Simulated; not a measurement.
Every step of a relaxation of RuRh

DFT, PBE, PAW with the program's default frozen-core files, scalar-relativistic; a Γ-centred 17×17×10 k mesh, Fermi–Dirac smearing of 0.05 eV, no spin polarisation. The run relaxes cell and atoms at a target pressure of 0 GPa.

Command: `dft run input.yaml --threads 2 --pin off --max-ram 5120MiB --backend cpu --events-out ev --progress --plain --runs-dir out` It took 23 s on 2 threads of Intel(R) Xeon(R) Platinum 8488C (Sapphire Rapids), on a shared host, peak memory 0.5 GiB.

PAW: frozen-core files, cutoff 420 eV; forces are relaxed below 0.005 eV/Å.

Each step lists its free energy a cell above the last geometry, the pressure, the cell vectors (Å), and Cartesian positions (Å) with forces (eV/Å).

The first step:

```
step 1  dF = 7.26 meV  P = 5.12 GPa
  cell 2.7094 0.0000 0.0000  -1.3547 2.3464 0.0000  0.0000 0.0000 4.2984
  Ru 0.0000 0.0000 2.1492   0.0000 0.0000 0.0000
  Rh 1.3547 0.7821 0.0000   0.0000 0.0000 0.0000
```

The symmetry of the start is kept and no stability test is made, so the end need not be the stable phase.

**Question.** Where does the relaxation end, and by which steps?

**Answer.** After 4 geometries, with conventional a, b, c = 2.723, 2.723, 4.329 Å, at 13.899 Å³/atom (+1.73 % against the start) in space group P-6m2, with a shortest distance of 2.675 Å. The further steps:
```
step 2  dF = 6.51 meV  P = -4.38 GPa
  cell 2.7382 0.0000 0.0000  -1.3691 2.3714 0.0000  0.0000 0.0000 4.3504
  Ru 0.0000 0.0000 2.1752   0.0000 0.0000 0.0000
  Rh 1.3691 0.7905 0.0000   0.0000 0.0000 0.0000
step 3  dF = 0.02 meV  P = -0.16 GPa
  cell 2.7239 0.0000 0.0000  -1.3619 2.3589 0.0000  0.0000 0.0000 4.3289
  Ru 0.0000 0.0000 2.1645   0.0000 0.0000 0.0000
  Rh 1.3619 0.7863 0.0000   0.0000 0.0000 0.0000
step 4  dF = 0.00 meV  P = 0.01 GPa
  cell 2.7232 0.0000 0.0000  -1.3616 2.3583 0.0000  0.0000 0.0000 4.3286
  Ru 0.0000 0.0000 2.1643   0.0000 0.0000 0.0000
  Rh 1.3616 0.7861 0.0000   0.0000 0.0000 0.0000
step 5  dF = -0.27 meV  P = 0.00 GPa  (same geometry on a basis chosen anew; earlier energies don't compare to the last digit)
  cell 2.7232 0.0000 0.0000  -1.3616 2.3583 0.0000  0.0000 0.0000 4.3286
  Ru 0.0000 0.0000 2.1643   0.0000 0.0000 0.0000
  Rh 1.3616 0.7861 0.0000   0.0000 0.0000 0.0000
```
